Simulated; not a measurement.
# TiCo (Pm-3m): notebook

Runs on TiCo. Level: PBEsol. Tasks: relaxation of cell and atoms.

Program: an electronic-structure code. These are calculated values, not measurements. Logs are shortened: lines on timing, memory, paths and dates and some standing lists are left out, and cuts for length are marked.

## Step 1: The crystal as given

Symmetry: Pm-3m, No. 221, cubic system. Conventional cell: a = 2.986 Å, b = 2.986 Å, c = 2.986 Å, α = 90.00°, β = 90.00°, γ = 90.00°. Around Co (site symmetry m-3m) lie 8 Ti at 2.59 Å. Around Ti (site symmetry m-3m) lie 8 Co at 2.59 Å.

The cell comes from a database or a generator and needn't be the stable form of this composition.

## Step 2: Relaxation of cell and atoms, PBEsol, collinear spin, ferromagnetic start

Contents of input.yaml:

```yaml
crystal:
  lattice:
    - [2.98611099, 0.0, 0.0]
    - [0.0, 2.98611099, 0.0]
    - [0.0, 0.0, 2.98611099]
  atoms:
    - { symbol: Co, position: [0.5, 0.5, 0.5], spin: 2.0 }
    - { symbol: Ti, position: [0.0, 0.0, 0.0], spin: 1.0 }
kpoints:
  mp_grid: { grid: [9, 9, 9] }
scf:
  occupations: { method: fermi_dirac, width: 0.05 }
hamiltonian:
  xc: pbesol
  pseudopotentials: { kind: all_electron, lapw: { basis_error: 0.001 } }
magnetization:
  spin_polarized: true
output:
  forces: true
  stress: true
relax:
  f_tol: 0.005
  max_steps: 60
  cell: {}
```

Potentials or basis: all-electron LAPW, scalar-relativistic.

Command:

```
> dft run input.yaml --threads 2 --pin off --max-ram 6144MiB --backend cpu --events-out ev --progress --plain --runs-dir out
```

Log:

```text
Warning: RAYON_NUM_THREADS=2 ignored (pool sized by the plan → 2); use --threads N
The last accepted step is kept in <dir> (removed where the run ends without a failure and the disk answers)
LAPW: plane waves up to 8.829 Å⁻¹, error target 1.0e-3 eV per atom; small_component_spin mean_spin; Ti in spheres of 1.244 Å, 18 of its electrons in bands, Dirac shells []; Co in spheres of 1.265 Å, 17 of its electrons in bands, Dirac shells [] (how accurate: hamiltonian.pseudopotentials.lapw.basis_error, Limitations)
Engine: dft, aarch64-unknown-linux-gnu
Pseudopotentials: kind: all_electron
Pseudopotential: Co, LAPW, valence charge 17, lapw/all_electron/scalar/gaussian/Co, Koelling and Harmon's equation, gaussian nucleus
Pseudopotential: Ti, LAPW, valence charge 18, lapw/all_electron/scalar/gaussian/Ti, Koelling and Harmon's equation, gaussian nucleus
Functional definition: PBEsol
  exchange = pbesol_x
  correlation = pbesol_c
Crystal: 2 atoms, lattice volume = 26.627 Å³
Basis set: ecut = 296.9706453952785 eV, 305 PW (Γ), exchange–correlation at level 2
Bands: 23, of which v1, the nominal top of the filled ones, is band 18 counted from 1 (17 counted from 0)
Symmetry: 48 space group operations
Space group: Pm-3m (ITA 221), of the structure as read, at distance tolerance 3.0e-5 Å
Magnetic group: BNS 221.92 (UNI 1594), of the structure as read, at distance tolerance 3.0e-5 Å
k-points: 35 of 729
Non-local potential: Co, projectors of the file, none
Non-local potential: Ti, projectors of the file, none
Initial density: superposition of atomic densities (chi_scale 0.1, normalization cell)
Starting moments: Σ|m| = 3 μB on 2 of 2 sites
Initial wavefunctions: plane waves of lowest kinetic energy (no species holds an atomic orbital)
Functional: x = pbesol(κ = 0.804, μ = 0.12345679012345678), c = pbesol(β = 0.046)
iter 1 solved again at ethr=2.07e-3 eV; its pass at ethr=1.00e-1 eV (dr2=7.24e-1 eV) is discarded
SCF iter   1: F=—  HF=-61091.991219 eV  |F-HF|=—  |Δ(HF+E_count)|=         —  Δρ=4.22e-2 (↑4.22e-2 ↓3.78e-2)  dr2=7.23e-1  dr2_m=2.89e-1  M=1.354 μB ∫|m|=1.409 μB  β_m=0.30  ethr=2.07e-3  ⟨swp⟩=2.0  Hψ=10513  notcnv=0
Mixer restart at iter 1: flushing history
preconditioner: auto → none  [metal: Δε(μ)=0.026 eV  Ē_g=5.222 eV  σ=0.050 eV  W_gap=0.13  n_scr=6 (ndim 8)  ℏωp=25.9 eV  f_vac=0.000  D(μ)=2.27/eV (n_scr^D=26)  sad-step TF]
SCF iter   2: F=—  HF=-61092.236341 eV  |F-HF|=—  |Δ(HF+E_count)|=   2.45e-1  Δρ=3.02e-2 (↑3.02e-2 ↓2.73e-2)  dr2=1.96e-1  dr2_m=1.73e-1  M=1.228 μB ∫|m|=1.328 μB  β_m=0.60  ethr=2.07e-3  ⟨swp⟩=2.0  Hψ=4830  notcnv=0
SCF iter   3: F=—  HF=-61092.996443 eV  |F-HF|=—  |Δ(HF+E_count)|=         —  Δρ=3.20e-2 (↑2.06e-2 ↓3.20e-2)  dr2=8.42e-1  dr2_m=6.88e-2  M=0.651 μB ∫|m|=0.805 μB  β_m=0.60  ethr=5.59e-4  ⟨swp⟩=3.0  Hψ=5247  notcnv=0
Mixer restart at iter 3: flushing history
SCF iter   4: F=—  HF=-61093.064087 eV  |F-HF|=—  |Δ(HF+E_count)|=   6.76e-2  Δρ=4.08e-2 (↑3.57e-2 ↓4.08e-2)  dr2=2.49e0  dr2_m=3.79e-3  M=0.802 μB ∫|m|=1.051 μB  β_m=0.33  ethr=5.59e-4  ⟨swp⟩=3.0  Hψ=5653  notcnv=0  recentre
SCF iter   5: F=—  HF=-61092.841127 eV  |F-HF|=—  |Δ(HF+E_count)|=   2.23e-1  Δρ=1.29e-2 (↑8.69e-3 ↓1.29e-2)  dr2=1.15e-1  dr2_m=1.48e-2  M=0.730 μB ∫|m|=0.890 μB  β_m=0.45  ethr=5.59e-4  ⟨swp⟩=3.0  Hψ=5515  notcnv=0
iter 6 solved again at ethr=5.64e-7 eV; its pass at ethr=3.30e-4 eV (dr2=1.97e-4 eV) is discarded
SCF iter   6: F=—  HF=-61092.808140 eV  |F-HF|=—  |Δ(HF+E_count)|=   3.30e-2  Δρ=1.79e-3 (↑1.79e-3 ↓1.41e-3)  dr2=1.96e-4  dr2_m=5.87e-4  M=0.746 μB ∫|m|=0.927 μB  β_m=0.46  ethr=5.64e-7  ⟨swp⟩=2.9  Hψ=8203  notcnv=0
SCF iter   7: F=—  HF=-61092.809482 eV  |F-HF|=—  |Δ(HF+E_count)|=         —  Δρ=4.94e-4 (↑4.94e-4 ↓4.94e-4)  dr2=4.88e-6  dr2_m=5.88e-5  M=0.734 μB ∫|m|=0.918 μB  β_m=0.49  ethr=5.60e-7  ⟨swp⟩=2.5  Hψ=4815  notcnv=0
the basis was enlarged: its passes take 1.6 MiB over the memory plan, 2 of 2 planned eigensolver slots
SCF iter   8: F=—  HF=-61092.809537 eV  |F-HF|=—  |Δ(HF+E_count)|=   5.45e-5  Δρ=1.06e-4 (↑9.09e-5 ↓1.06e-4)  dr2=3.28e-6  dr2_m=1.76e-6  M=0.732 μB ∫|m|=0.915 μB  β_m=0.74  ethr=1.40e-8  ⟨swp⟩=3.0  Hψ=5164  notcnv=0
SCF iter   9: F=—  HF=-61092.809558 eV  |F-HF|=—  |Δ(HF+E_count)|=   2.08e-5  Δρ=5.95e-5 (↑5.02e-5 ↓5.95e-5)  dr2=3.61e-8  dr2_m=7.31e-7  M=0.733 μB ∫|m|=0.914 μB  β_m=0.87  ethr=9.36e-9  ⟨swp⟩=2.9  Hψ=4920  notcnv=0
SCF iter  10: F=—  HF=-61092.809560 eV  |F-HF|=—  |Δ(HF+E_count)|=   2.89e-6  Δρ=1.08e-5 (↑1.08e-5 ↓3.95e-6)  dr2=3.12e-8  dr2_m=9.64e-9  M=0.734 μB ∫|m|=0.914 μB  β_m=0.94  ethr=1.03e-10  ⟨swp⟩=3.0  Hψ=5482  notcnv=0
SCF iter  11: F=—  HF=-61092.809561 eV  |F-HF|=—  |Δ(HF+E_count)|=   2.14e-7  Δρ=1.10e-5 (↑4.81e-6 ↓1.10e-5)  dr2=6.53e-8  dr2_m=8.58e-9  M=0.734 μB ∫|m|=0.915 μB  β_m=0.97  ethr=8.92e-11  ⟨swp⟩=2.9  Hψ=4845  notcnv=0
SCF iter  12: F=—  HF=-61092.809561 eV  |F-HF|=—  |Δ(HF+E_count)|=   1.07e-8  Δρ=5.43e-6 (↑2.50e-6 ↓5.43e-6)  dr2=8.99e-9  dr2_m=3.12e-9  M=0.735 μB ∫|m|=0.915 μB  β_m=0.98  ethr=8.92e-11  ⟨swp⟩=2.1  Hψ=4711  notcnv=0
SCF iter  13: F=—  HF=-61092.809561 eV  |F-HF|=—  |Δ(HF+E_count)|=   4.95e-9  Δρ=8.63e-7 (↑8.63e-7 ↓5.33e-7)  dr2=5.99e-10  dr2_m=2.60e-11  M=0.735 μB ∫|m|=0.915 μB  β_m=0.96  ethr=2.57e-11  ⟨swp⟩=2.6  Hψ=4913  notcnv=0
[... 29 lines left out ...]
iter 4 solved again at ethr=1.12e-11 eV; its pass at ethr=9.23e-10 eV (dr2=3.91e-9 eV) is discarded
SCF iter   4: F=—  HF=-61092.843082 eV  |F-HF|=—  |Δ(HF+E_count)|=   1.20e-6  Δρ=4.30e-6 (↑2.48e-6 ↓4.30e-6)  dr2=3.91e-9  dr2_m=1.67e-9  M=0.628 μB ∫|m|=0.759 μB  β_m=0.57  ethr=1.12e-11  ⟨swp⟩=2.1  Hψ=8346  notcnv=0
SCF iter   5: F=—  HF=-61092.843082 eV  |F-HF|=—  |Δ(HF+E_count)|=   3.43e-8  Δρ=2.42e-6 (↑2.05e-6 ↓2.42e-6)  dr2=3.79e-10  dr2_m=1.02e-9  M=0.628 μB ∫|m|=0.759 μB  β_m=0.76  ethr=1.12e-11  ⟨swp⟩=3.0  Hψ=5189  notcnv=0
SCF iter   6: F=—  HF=-61092.843082 eV  |F-HF|=—  |Δ(HF+E_count)|=   3.14e-8  Δρ=1.22e-6 (↑6.63e-7 ↓1.22e-6)  dr2=1.28e-10  dr2_m=1.78e-10  M=0.628 μB ∫|m|=0.759 μB  β_m=0.88  ethr=7.09e-12 (applied; sched 1.08e-12)  ⟨swp⟩=3.0  Hψ=5202  notcnv=0
iter 7 did not close the SCF: its close was put off for a magnetic moment that had not settled (scf_convergence_deferred on its scf_iter line)
SCF iter   7: F=-61092.843082 eV  HF=-61092.843082 eV  |F-HF|=7.42e-8  |Δ(HF+E_count)|=   1.57e-8  Δρ=4.78e-6 (↑2.34e-6 ↓4.78e-6)  dr2=1.86e-8  dr2_m=5.48e-10  M=0.628 μB ∫|m|=0.758 μB  β_m=0.94  ethr=7.09e-12 (applied; sched 1.00e-12)  ⟨swp⟩=3.0  Hψ=5090  notcnv=0
SCF iter   8: F=-61092.843082 eV  HF=-61092.843082 eV  |F-HF|=1.34e-9  |Δ(HF+E_count)|=   4.41e-9  Δρ=6.58e-7 (↑3.27e-7 ↓6.58e-7)  dr2=3.34e-10  dr2_m=1.43e-11  M=0.628 μB ∫|m|=0.758 μB  ethr=6.44e-12 (applied; sched 1.00e-12)  ⟨swp⟩=2.0  Hψ=4704  notcnv=0
SCF 3 converged in 8 iterations: F = -61092.843082 eV  dr2 = 3.34e-10
relax step   3: F+E_penalty+E_count = -61092.84308229 eV  Δ(F+E_penalty+E_count) = -3.969e-5 eV  max|allowed force component| = 8.546e-31 eV/Å  Δτ_max = 0.0000 Å  P = +0.029 GPa  Ω = 25.356 Å³  (8 SCF iters, accepted)
iter 1 solved again at ethr=1.00e-12 eV; its pass at ethr=1.00e-1 eV (dr2=2.19e-12 eV) is discarded
SCF iter   1: F=—  HF=-61092.843083 eV  |F-HF|=—  |Δ(HF+E_count)|=         —  Δρ=1.43e-7 (↑9.24e-8 ↓1.43e-7)  dr2=2.19e-12  dr2_m=2.82e-12  M=0.628 μB ∫|m|=0.758 μB  β_m=0.65  ethr=5.60e-12 (applied; sched 1.00e-12)  ⟨swp⟩=3.5  Hψ=7766  notcnv=0
preconditioner: auto → none  [metal: Δε(μ)=0.007 eV  Ē_g=4.920 eV  σ=0.050 eV  W_gap=0.04  n_scr=0 (ndim 8)  ℏωp=26.6 eV  f_vac=0.000  D(μ)=2.03/eV (n_scr^D=26)]
SCF iter   2: F=—  HF=-61092.843083 eV  |F-HF|=—  |Δ(HF+E_count)|=   2.71e-9  Δρ=1.15e-7 (↑1.15e-7 ↓9.28e-8)  dr2=3.30e-13  dr2_m=2.47e-12  M=0.628 μB ∫|m|=0.758 μB  β_m=0.65  ethr=6.35e-12 (applied; sched 1.00e-12)  ⟨swp⟩=2.0  Hψ=4701  notcnv=0
SCF iter   3: F=-61092.843083 eV  HF=-61092.843083 eV  |F-HF|=6.77e-10  |Δ(HF+E_count)|=  4.00e-10  Δρ=4.58e-7 (↑2.22e-7 ↓4.58e-7)  dr2=1.63e-10  dr2_m=6.35e-12  M=0.628 μB ∫|m|=0.758 μB  ethr=6.35e-12 (applied; sched 1.00e-12)  ⟨swp⟩=2.0  Hψ=4701  notcnv=0
SCF 4 converged in 3 iterations: F = -61092.843083 eV  dr2 = 1.63e-10
relax step   4: F+E_penalty+E_count = -61092.84308280 eV  Δ(F+E_penalty+E_count) = -5.117e-7 eV  max|allowed force component| = 1.118e-30 eV/Å  Δτ_max = 0.0000 Å  P = +0.029 GPa  Ω = 25.356 Å³  stress off target by 2.93e-2 GPa  SCF on the basis re-selected at this cell (its energy is not comparable with the rows above)  (3 SCF iters)
basis re-selected at this cell: Δ(F+E_penalty+E_count) = -5.117e-7 eV, ΔP = -0.000 GPa vs the last step (what re-selecting the basis moved, after the strain that the cell walked since its last selection, with what the two solves' SCF thresholds leave and, on support functions, any second-order correction that the steps lacked; it is no measure of the basis error at this ecutwfc). This SCF's stress stands 2.93e-2 GPa from its target on what of the cell is left free (relax.cell.stress_tol is 5.00e-2 GPa) and its largest allowed force component is 1.12e-30 eV/Å (relax.f_tol is 5.00e-3 eV/Å): within both
SCF converged after 3 iterations
Magnetization: 0.6277 μB (17.8138 up, 17.1862 down)
Absolute magnetization: 0.7584 μB (∫|ρ↑−ρ↓|)
Spin contamination: 0.0371 ħ² per cell (⟨S²⟩ above its minimum at these occupations)
Per-site moments (μB) at R_I (Å): [(0.6855206655851092, 1.2440818942860081), (-0.01859308942054838, 1.2238246772223613)]
Free energy (F): -61092.843083 eV
Harris-Foulkes:  -61092.843083 eV  (|F-HF|=6.77e-10)
Internal energy: -61092.826141 eV  (E = F + TS)
E sigma→0 (E₀):  -61092.834612 eV
Entropy (-TS):   -0.016942 eV (-8.471 meV/atom)
Fermi energy:    17.961863 eV
--- Per-component energies (eV) ---
  E_band       = -2886.964140
  E_kinetic    = 61873.040771
  E_xc         = -2713.284688
  E_electrostatic = -120252.582223  (all electrons and nuclei)
  E_smearing   = -0.016942  (= −TS)
  E_closure    = 0.000000  (closes the sum)
  E_atoms      = -61075.794362  (free atoms, spherical and without spin; not in F)
  Σ components = -61092.843083   (vs F -61092.843083, Δ=0.00e0)
  Basis errors (estimates in eV, not in F): energy 2.1e-4 per atom: plane waves 1.9e-4 (1.0e-4 summed), levels above the bands 5.6e-32, relativity 1.3e-8, radial functions 2.4e-5, core shells 2.4e-7; eigenvalues (radial functions only) 8.4e-7; not estimated: angular momenta, meshes, grids; target (lapw.basis_error) 1.0e-3; muffin-tin radii Ti 1.224 Å, Co 1.244 Å
--- Forces (eV/Å), atoms counted from 1 ---
  atom   1  Co    -0.00000000     0.00000000    -0.00000000
  atom   2  Ti    -0.00000000     0.00000000    -0.00000000
  max |Σ_I F_I| component: 4.50e-30 eV/Å
--- Stress (GPa, compression-positive) ---
        0.029273      -0.000000      -0.000000
       -0.000000       0.029273       0.000000
       -0.000000       0.000000       0.029273
  P = ⅓ Tr σ = 0.0293 GPa (0.293 kbar)
--- Relaxed structure (3 steps of the walk, 3 accepted, 1 SCFs on fresh bases) ---
  F+E_penalty+E_count = -61092.84308280 eV   max|allowed force component| = 1.118e-30 eV/Å   (the final SCF, on the basis selected at the relaxed cell)
  cell:  # Å, volume = 25.3559 Å³
    - [2.937827927066127, -5.456801509097168e-34, -3.209883240645393e-34]
    - [-3.2098832406453945e-35, 2.937827927066127, 6.419766481290786e-35]
    - [-3.209883240645393e-34, 6.419766481290786e-35, 2.937827927066127]
  atoms:
    - { symbol: Co, position: [0.5, 0.5, 0.5] }
    - { symbol: Ti, position: [1.2899252243716634e-34, -2.552977006568946e-35, -2.6873442174410644e-36] }
```

Wall time 35 s (2 threads of Arm Neoverse V2, shared host); peak memory 0.43 GiB.

Results:

* Free energy: -61092.8431 eV
* Relaxed volume: 12.68 Å³/atom
* Relaxed cell: a = 2.938 Å, b = 2.938 Å, c = 2.938 Å, α = 90.00°, β = 90.00°, γ = 90.00°
* Space group after relaxing (to 0.05 Å): Pm-3m (No. 221)
* Energy gained by relaxing: 16.8 meV/atom
* Ionic steps: 4
* Pressure after relaxing: 0.0 GPa
* Net moment: 0.63 μB per cell
* Absolute moment: 0.76 μB per cell
* Site moments: Co +0.69; Ti -0.02 μB

The path:
| step | energy change (eV) | largest force (eV/Å) | volume (Å³) |
| --- | --- | --- | --- |
| 1 | 0.0000 | 0.0000 | 26.63 |
| 2 | -0.0335 | 0.0000 | 25.40 |
| 3 | -0.0335 | 0.0000 | 25.36 |
| 4 | -0.0335 | 0.0000 | 25.36 |

Final structure:
```
Co Ti
1.0
     2.93783    0.00000    0.00000
     0.00000    2.93783    0.00000
     0.00000    0.00000    2.93783
Co Ti
1 1
Direct
  0.50000 0.50000 0.50000
  0.00000 0.00000 0.00000
```

## Step 3: Relaxation of cell and atoms, PBEsol, collinear spin, ferromagnetic start, target pressure 5 GPa, at which the enthalpy is minimised

Changes to input.yaml since step 2:

```diff
@@ -23,2 +23,2 @@
   max_steps: 60
-  cell: {}
+  cell: { p_target: 5 }
```

Potentials or basis: all-electron LAPW, scalar-relativistic.

Command:

```
> dft run input.yaml --threads 2 --pin off --max-ram 6144MiB --backend cpu --events-out ev --progress --plain --runs-dir out
```

Run time: 42 s. Hardware: 2 threads of Arm Neoverse V2, shared host; peak memory 0.44 GiB.

The run converged. Its results:

* Free energy: -61092.8334 eV
* Relaxed volume: 12.36 Å³/atom
* Relaxed cell: a = 2.913 Å, b = 2.913 Å, c = 2.913 Å, α = 90.00°, β = 90.00°, γ = 90.00°
* Space group after relaxing (to 0.05 Å): Pm-3m (No. 221)
* Energy change on relaxing (the enthalpy is what falls): -11.9 meV/atom
* Ionic steps: 5
* Pressure after relaxing: 5.0 GPa
* Net moment: 0.58 μB per cell
* Absolute moment: 0.69 μB per cell
* Site moments: Co +0.63; Ti -0.01 μB

Step by step:
| step | energy change (eV) | largest force (eV/Å) | volume (Å³) |
| --- | --- | --- | --- |
| 1 | 0.0000 | 0.0000 | 26.63 |
| 2 | -0.0218 | 0.0000 | 24.66 |
| 3 | -0.0241 | 0.0000 | 24.73 |
| 4 | -0.0238 | 0.0000 | 24.73 |
| 5 | -0.0238 | 0.0000 | 24.73 |

Final structure:
```
CELL_PARAMETERS angstrom
2.91326 0.00000 0.00000
0.00000 2.91326 0.00000
0.00000 0.00000 2.91326
ATOMIC_POSITIONS crystal
Co 0.50000 0.50000 0.50000
Ti 0.00000 0.00000 0.00000
```

## Step 4: Relaxation of cell and atoms, PBEsol, collinear spin, ferromagnetic start, target pressure 10 GPa, at which the enthalpy is minimised

Changes to input.yaml since step 3:

```diff
@@ -23,2 +23,2 @@
   max_steps: 60
-  cell: { p_target: 5 }
+  cell: { p_target: 10 }
```

Command:

```
> dft run input.yaml --threads 2 --pin off --max-ram 6144MiB --backend cpu --events-out ev --progress --plain --runs-dir out
```

It took 43 s on 2 threads of Arm Neoverse V2, shared host; peak memory 0.43 GiB.

The run converged. Its results:

```yaml
Free_energy: -61092.8075 eV
Relaxed_volume: 12.08 Å³/atom
Relaxed_cell: a = 2.891 Å, b = 2.891 Å, c = 2.891 Å, α = 90.00°, β = 90.00°, γ = 90.00°
Space_group_after_relaxing_to_0.05_Å: Pm-3m (No. 221)
Energy_change_on_relaxing_the_enthalpy_is_what_falls: +1.0 meV/atom
Ionic_steps: 5
Pressure_after_relaxing: 10.0 GPa
Net_moment: 0.54 μB per cell
Absolute_moment: 0.64 μB per cell
Site_moments: Co +0.58; Ti -0.01 μB
```

The path:
```csv
step,energy change (eV),largest force (eV/Å),volume (Å³)
1,0.0000,0.0000,26.63
2,0.0178,0.0000,23.94
3,-0.0003,0.0000,24.21
4,0.0021,0.0000,24.17
5,0.0021,0.0000,24.17
```

Final structure:
```
CELL_PARAMETERS angstrom
2.89119 0.00000 0.00000
0.00000 2.89119 0.00000
0.00000 0.00000 2.89119
ATOMIC_POSITIONS crystal
Co 0.50000 0.50000 0.50000
Ti 0.00000 0.00000 0.00000
```

## Step 5: Relaxation of cell and atoms, PBEsol, collinear spin, ferromagnetic start, target pressure 20 GPa, at which the enthalpy is minimised

Changes to input.yaml since step 4:

```diff
@@ -23,2 +23,2 @@
   max_steps: 60
-  cell: { p_target: 10 }
+  cell: { p_target: 20 }
```

Command:

```
> dft run input.yaml --threads 2 --pin off --max-ram 6144MiB --backend cpu --events-out ev --progress --plain --runs-dir out
```

It took 43 s on 2 threads of Arm Neoverse V2, shared host; peak memory 0.43 GiB.

The run converged. Its results:

```yaml
Free_energy: -61092.7195 eV
Relaxed_volume: 11.61 Å³/atom
Relaxed_cell: a = 2.853 Å, b = 2.853 Å, c = 2.853 Å, α = 90.00°, β = 90.00°, γ = 90.00°
Space_group_after_relaxing_to_0.05_Å: Pm-3m (No. 221)
Energy_change_on_relaxing_the_enthalpy_is_what_falls: +45.0 meV/atom
Ionic_steps: 5
Pressure_after_relaxing: 20.0 GPa
Net_moment: 0.49 μB per cell
Absolute_moment: 0.56 μB per cell
Site_moments: Co +0.51; Ti +0.00 μB
```

The path:
```csv
step,energy change (eV),largest force (eV/Å),volume (Å³)
1,0.0000,0.0000,26.63
2,0.1304,0.0000,22.92
3,0.0821,0.0000,23.28
4,0.0901,0.0000,23.22
5,0.0901,0.0000,23.22
```

Final structure:
```xyz
2
Lattice="2.8528 0.0000 0.0000 0.0000 2.8528 0.0000 0.0000 0.0000 2.8528" Properties=species:S:1:pos:R:3 pbc="T T T"
Co    1.4264    1.4264    1.4264
Ti    0.0000    0.0000    0.0000
```

## Step 6: Relaxation of cell and atoms, PBEsol, collinear spin, ferromagnetic start, target pressure 30 GPa, at which the enthalpy is minimised

Changes to input.yaml since step 5:

```diff
@@ -23,2 +23,2 @@
   max_steps: 60
-  cell: { p_target: 20 }
+  cell: { p_target: 30 }
```

Potentials or basis: all-electron LAPW, scalar-relativistic.

Command:

```
> dft run input.yaml --threads 2 --pin off --max-ram 6144MiB --backend cpu --events-out ev --progress --plain --runs-dir out
```

Wall time 43 s (2 threads of Arm Neoverse V2, shared host); peak memory 0.44 GiB.

It converged, with:

- Free energy: -61092.5966 eV
- Relaxed volume: 11.21 Å³/atom
- Relaxed cell: a = 2.820 Å, b = 2.820 Å, c = 2.820 Å, α = 90.00°, β = 90.00°, γ = 90.00°
- Space group after relaxing (to 0.05 Å): Pm-3m (No. 221)
- Energy change on relaxing (the enthalpy is what falls): +106.5 meV/atom
- Ionic steps: 5
- Pressure after relaxing: 30.0 GPa
- Net moment: 0.46 μB per cell
- Absolute moment: 0.50 μB per cell
- Site moments: Co +0.46; Ti +0.02 μB

Step by step:
```csv
step,energy change (eV),largest force (eV/Å),volume (Å³)
1,0.0000,0.0000,26.63
2,0.1304,0.0000,22.92
3,0.2396,0.0000,22.29
4,0.2130,0.0000,22.42
5,0.2130,0.0000,22.42
```

Final structure:
```cif
data_structure
_symmetry_space_group_name_H-M 'P 1'
_symmetry_Int_Tables_number 1
_cell_length_a 2.8199
_cell_length_b 2.8199
_cell_length_c 2.8199
_cell_angle_alpha 90.000
_cell_angle_beta 90.000
_cell_angle_gamma 90.000
_cell_volume 22.42
loop_
_atom_site_label
_atom_site_type_symbol
_atom_site_fract_x
_atom_site_fract_y
_atom_site_fract_z
_atom_site_occupancy
Co1 Co 0.50000 0.50000 0.50000 1
Ti1 Ti 0.00000 0.00000 0.00000 1
```

Caveat: the volume moved by over 15 %.

## Step 7: The runs side by side

| cell | pressure (GPa) | moment (μB) |
| --- | --- | --- |
| relaxed | 0.0 | 0.63 |
| relaxed to 5 GPa | 5.0 | 0.58 |
| relaxed to 10 GPa | 10.0 | 0.54 |
| relaxed to 20 GPa | 20.0 | 0.49 |
| relaxed to 30 GPa | 30.0 | 0.46 |

Alike in all rows: task relaxation of cell and atoms; level PBEsol; potentials or basis all-electron LAPW, scalar-relativistic; spin collinear, ferromagnetic start; k mesh 9 × 9 × 9; smearing fermi-dirac 0.05 eV; basis error allowed 0.001 eV/atom.

Caveats: the volume moved by over 15 % (some runs).

Compare energies only between runs with the same functional and basis.
